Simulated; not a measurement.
The system is PdRh.

```
Pd Rh
1.0
     1.37921    0.79629    4.49525
    -1.37921    0.79629    4.49525
     0.00000   -1.59258    4.49525
Pd Rh
1 1
Direct
  0.00000 0.00000 0.00000
  0.50000 0.50000 0.50000
```

The cell comes from a database or a generator and needn't be the stable form of this composition.

Base run:

```yaml
Program: an electronic-structure code
Functional: PBEsol
Potentials_or_basis: all-electron LAPW, scalar-relativistic
Cutoff: 265 eV (chosen from the basis error)
Basis_error_allowed: 0.001 eV/atom
k_mesh: 11 × 11 × 11
Occupations: fermi-dirac, width 0.05 eV
Spin: no spin polarisation
```

Its results: pressure -11.7 GPa.

Problem. The run is repeated on the same cell with these changes: potentials or basis from all-electron LAPW, scalar-relativistic to all-electron LAPW, non-relativistic. What comes out?

Solution. Pressure -2.5 GPa.

Caveats: relativity is left out, which matters for the heavier elements (some runs).

Cost: of two timed runs behind this (PBEsol band structure; inputs of 2 atoms), the shorter took 2.5 min of wall time and the longer 2.6 min, on one thread of Intel Xeon at 2.5 GHz (Skylake/Cascade Lake). The hosts were shared, and the program was a development build.
